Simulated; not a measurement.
## ThS2: field gradients at two levels of theory

Cell: a COD entry whose atoms were relaxed with PBE, the cell held.

Space group Pnma (No. 62); a = 7.2630, b = 4.2670, c = 8.6170 Å.

| site | Wyckoff | site symmetry | x | y | z |
| --- | --- | --- | --- | --- | --- |
| Th | 4c | .m. | 0.7504 | 0.7500 | 0.1183 |
| S5 | 4c | .m. | 0.1394 | 0.7500 | 0.0705 |
| S9 | 4c | .m. | 0.5280 | 0.7500 | 0.8344 |

One atom of each set is listed.

First run. Computed with an electronic-structure code: DFT, PBE, plane waves and PAW, scalar-relativistic, 420 eV cutoff, Γ-centred 4×7×4 k-points, Fermi–Dirac smearing 0.02 eV.

| site | V_zz (10²¹ V/m²) | η |
| --- | --- | --- |
| Th | -18.94 | 0.53 |
| S5 | 2.17 | 0.34 |
| S9 | -2.74 | 0.12 |

Second run. The same atoms and settings, except that the gradients are read without the response of the frozen cores to their surroundings (frozen_core: stored), which the first run includes.

Q: What does the second run give?

A: 

```csv
site,V_zz,η,change of V_zz
Th,-18.23,0.57,+0.71
S5,2.14,0.34,-0.03
S9,-2.71,0.12,+0.03
```

The largest change of V_zz is on Th, from -18.94 to -18.23. In per cent, |V_zz| changes by -4 on Th, -1 on S (all sites that start above 0.5).

Spin–orbit coupling is left out, which shifts gradients on Th by tens of per cent.

Of two timed runs behind this (inputs of 12 atoms), the shorter needed 48 s of wall time and the longer 2.2 min, on one thread of AMD EPYC 7R43 (Zen 3). Launch command: `dft run input.yaml --threads 1 --pin off --max-ram 3072MiB --backend cpu --events-out ev --progress --plain --runs-dir out`. The hosts were shared with other jobs. The program was a development build.
